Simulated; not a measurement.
**CuPd: how the plane-wave cutoff moves the results**

The calculation used DFT PBE, scalar-relativistic, plane waves, PAW.

```
Cu Pd
1.0
     1.35458    0.78207    4.21895
    -1.35458    0.78207    4.21895
     0.00000   -1.56413    4.21895
Cu Pd
1 1
Direct
  0.00000 0.00000 0.00000
  0.50000 0.50000 0.50000
```

| Property | Result |
| --- | --- |
| Γ-centred k-mesh | 18×18×18 |
| occupation rule | Gaussian smearing, 0.1 eV |
| spin treatment | unpolarised |
| valence charge of the PAW sets | Cu 19, Pd 18 |

The atoms are held and the plane-wave cutoff is swept. Energies are extrapolated to zero smearing and count from the reference run, 600 eV. The cell isn't necessarily relaxed at this level. Pressure is positive in compression and holds a correction for the finite cutoff (Pulay stress).

```
cutoff (eV)  ΔE (meV/atom) P (GPa) plane waves at Γ
        200          13620   -15.42               165
        250           2167    15.35               239
        300            223     5.74               323
        350           13.3     5.04               385
        420           3.01     5.05               537
        500           0.53     5.01               675
        600           0.00     5.00               899
```

5 further runs of this set didn't finish or converge.

Timing: 7 timed runs behind this (PBE single point; inputs of 2 atoms) took 8 to 30 s of wall time each (median 11 s), on 2 threads (processor not recorded). The program was a development build.
